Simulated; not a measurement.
## Ta2O5: relaxation of cell and atoms with PBEsol

The system is Ta2O5.

```
CELL_PARAMETERS angstrom
-2.65173 2.65173 4.79352
2.65173 -2.65173 4.79352
2.65173 2.65173 -4.79352
ATOMIC_POSITIONS crystal
Ta 0.80191 0.80191 0.00000
Ta 0.19809 0.19809 0.00000
O 0.50000 0.50000 0.50000
O 0.00000 0.00000 0.50000
O 0.00000 0.50000 0.00000
O 0.50000 0.00000 0.00000
O 0.00000 0.00000 0.00000
```

The cell comes from a database or a generator and needn't be the stable form of this composition.

```
Program             : unnamed code
Task                : relaxation of cell and atoms
Functional          : PBEsol
Potentials or basis : built-in PAW
Cutoff              : 420 eV (not typed: the program's choice for these potentials)
k mesh              : 7 × 7 × 7
Occupations         : fermi-dirac, width 0.05 eV
Spin                : no spin polarisation
```

```json
{
  "Relaxed volume": "18.80 Å³/atom",
  "Relaxed cell": "a = 6.057 Å, b = 6.057 Å, c = 6.057 Å, α = 128.73°, β = 128.73°, γ = 75.44°",
  "Space group after relaxing (to 0.05 Å)": "I4/mmm (No. 139)",
  "Energy gained by relaxing": "7.1 meV/atom",
  "Ionic steps": "7",
  "Pressure after relaxing": "0.0 GPa",
  "Largest force after relaxing": "0.003 eV/Å",
  "Band gap on the k mesh": "1.64 eV, direct"
}
```

Forces on the atoms (eV/Å):
```
Ta   0.000  0.000 -0.003
Ta   0.000  0.000  0.003
O    0.000  0.000  0.000
O    0.000  0.000  0.000
O    0.000  0.000  0.000
O    0.000  0.000  0.000
O    0.000  0.000  0.000
```

The path:
```tsv
step	energy change (eV)	largest force (eV/Å)	volume (Å³)
1	0.0000	0.1173	134.83
2	-0.0586	0.0528	131.23
3	-0.0582	0.0231	131.66
4	-0.0581	0.0057	131.69
5	-0.0498	0.0059	131.69
6	-0.0501	0.0031	131.60
7	-0.0498	0.0030	131.60
```

Final structure:
```cif
data_structure
_symmetry_space_group_name_H-M 'P 1'
_symmetry_Int_Tables_number 1
_cell_length_a 6.0573
_cell_length_b 6.0573
_cell_length_c 6.0573
_cell_angle_alpha 128.734
_cell_angle_beta 128.734
_cell_angle_gamma 75.438
_cell_volume 131.60
loop_
_atom_site_label
_atom_site_type_symbol
_atom_site_fract_x
_atom_site_fract_y
_atom_site_fract_z
_atom_site_occupancy
Ta1 Ta 0.80336 0.80336 0.00000 1
Ta2 Ta 0.19664 0.19664 0.00000 1
O1 O 0.50000 0.50000 0.50000 1
O2 O 0.00000 0.00000 0.50000 1
O3 O 0.00000 0.50000 0.00000 1
O4 O 0.50000 0.00000 0.00000 1
O5 O 0.00000 0.00000 0.00000 1
```

Levels at points of the mesh, in eV from the valence-band top:
| k point | band 25 | band 26 | band 27 | band 28 | band 29 | band 30 | band 31 | band 32 |
| --- | --- | --- | --- | --- | --- | --- | --- | --- |
| (0.00, 0.00, 0.00) | -1.48 | -1.18 | -1.18 | 0.00 | 1.64 | 1.97 | 1.97 | 2.64 |

Wall time 15 s on 4 threads of Arm Neoverse V2 (shared host), peak memory 0.56 GiB.

Caveat: odd divisions of the mesh miss points on the zone boundary, where band edges often lie, so the gap on the mesh can be too wide; the plane-wave basis is chosen anew once the cell has moved, so the energies of steps on either side of that aren't comparable; the pressure holds a Pulay correction of +0.5 GPa for the finite cutoff; spin-orbit coupling is left out, which moves the levels of the heavy elements; the PAW data sets come from PBE, with cores solved anew for the run's functional, which leaves a small shift of forces and pressure. A k mesh can miss the band edges.
